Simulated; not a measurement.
LaS: relaxation of cell and atoms with PBE

LaS:

```
CELL_PARAMETERS angstrom
0.00000 2.92700 2.92700
2.92700 0.00000 2.92700
2.92700 2.92700 0.00000
ATOMIC_POSITIONS crystal
La 0.00000 0.00000 0.00000
S 0.50000 0.50000 0.50000
```

```
Program             : unnamed code
Task                : relaxation of cell and atoms
Functional          : PBE
Potentials or basis : built-in PAW
Cutoff              : 420 eV (not typed: the program's choice for these potentials)
k mesh              : 8 × 8 × 8
Occupations         : fermi-dirac, width 0.05 eV
Spin                : no spin polarisation
```

```yaml
Relaxed_volume: 25.47 Å³/atom
Relaxed_cell: a = 4.161 Å, b = 4.161 Å, c = 4.161 Å, α = 60.00°, β = 60.00°, γ = 60.00°
Space_group_after_relaxing_to_0.05_Å: Fm-3m (No. 225)
Energy_gained_by_relaxing: 1.5 meV/atom
Ionic_steps: 3
Pressure_after_relaxing: 0.0 GPa
```

Step by step:
| step | energy change (eV) | largest force (eV/Å) | volume (Å³) |
| --- | --- | --- | --- |
| 1 | 0.0000 | 0.0000 | 50.15 |
| 2 | -0.0029 | 0.0000 | 50.94 |
| 3 | -0.0030 | 0.0000 | 50.94 |

Final structure:
```
La S
1.0
     0.00000    2.94229    2.94229
     2.94229    0.00000    2.94229
     2.94229    2.94229    0.00000
La S
1 1
Direct
  0.00000 0.00000 0.00000
  0.50000 0.50000 0.50000
```

It took 2.8 s on 2 threads of Arm Neoverse V1, with other jobs on the host, peak memory 0.33 GiB.

Caveat: the plane-wave basis is chosen anew once the cell has moved, so the energies of steps on either side of that aren't comparable. Spin-orbit coupling is left out, which matters for the levels of La.
